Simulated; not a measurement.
VO₂F, one structure, two calculations

Cell: a computed structure from the Materials Project (it need not be an observed phase), atoms as given.

Space group P2_12_12_1 (No. 19); a = 5.0634, b = 5.1134, c = 8.4254 Å.

| site | Wyckoff | site symmetry | x | y | z |
| --- | --- | --- | --- | --- | --- |
| V | 4a | 1 | 0.1305 | 0.6222 | 0.1310 |
| O5 | 4a | 1 | 0.0798 | 0.8969 | 0.2550 |
| O6 | 4a | 1 | 0.9568 | 0.6602 | 0.9652 |
| F | 4a | 1 | 0.1205 | 0.6254 | 0.6150 |

One atom of each set is listed.

First run. Computed with an electronic-structure code: DFT, PBE, plane waves and PAW, scalar-relativistic, 420 eV cutoff, Γ-centred 5×5×3 k-points, Fermi–Dirac smearing 0.02 eV.

| site | V_zz (10²¹ V/m²) | η |
| --- | --- | --- |
| V | 5.86 | 0.77 |
| O5 | 4.46 | 0.91 |
| O6 | -2.88 | 0.80 |
| F | 8.51 | 0.01 |

Second run. The same atoms and settings, except that the functional is r2SCAN and the cutoff is 500 eV.

(1) Given the first result, estimate the second.

Results:

(1) 

```json
{"site": "V", "V_zz": "5.80", "η": "0.81", "change of V_zz": "-0.06"}
{"site": "O5", "V_zz": "4.87", "η": "0.78", "change of V_zz": "+0.41"}
{"site": "O6", "V_zz": "-3.04", "η": "0.90", "change of V_zz": "-0.16"}
{"site": "F", "V_zz": "9.00", "η": "0.06", "change of V_zz": "+0.49"}
```

The largest change of V_zz is on F, from 8.51 to 9.00. In per cent, |V_zz| changes by -1 on V, +6 to +9 on O, +6 on F (all sites that start above 0.5).

For the first run: At this cell the principal stresses reach 5 GPa in size with PBE, which can matter for small gradients. The largest force is 1.1 eV/Å, so the atoms aren't at the calculated equilibrium and relaxing them would move these values.
For the second run: At this cell the r2SCAN pressure is -9 GPa, so with r2SCAN the cell would shrink if it were relaxed. The entry's cell may itself be off. The largest force is 1.6 eV/Å, so the atoms aren't at the calculated equilibrium and relaxing them would move these values.

Run times: of two timed runs behind this (inputs of 16 atoms), the shorter took 37 s of wall time and the longer 69 s, on one thread of Intel Xeon Platinum 8259CL (Skylake/Cascade Lake). Launch command: `dft run input.yaml --threads 1 --pin off --max-ram 2560MiB --backend cpu --events-out ev --progress --plain --runs-dir out`. The hosts were shared, so the times are rough. The program was a development build.
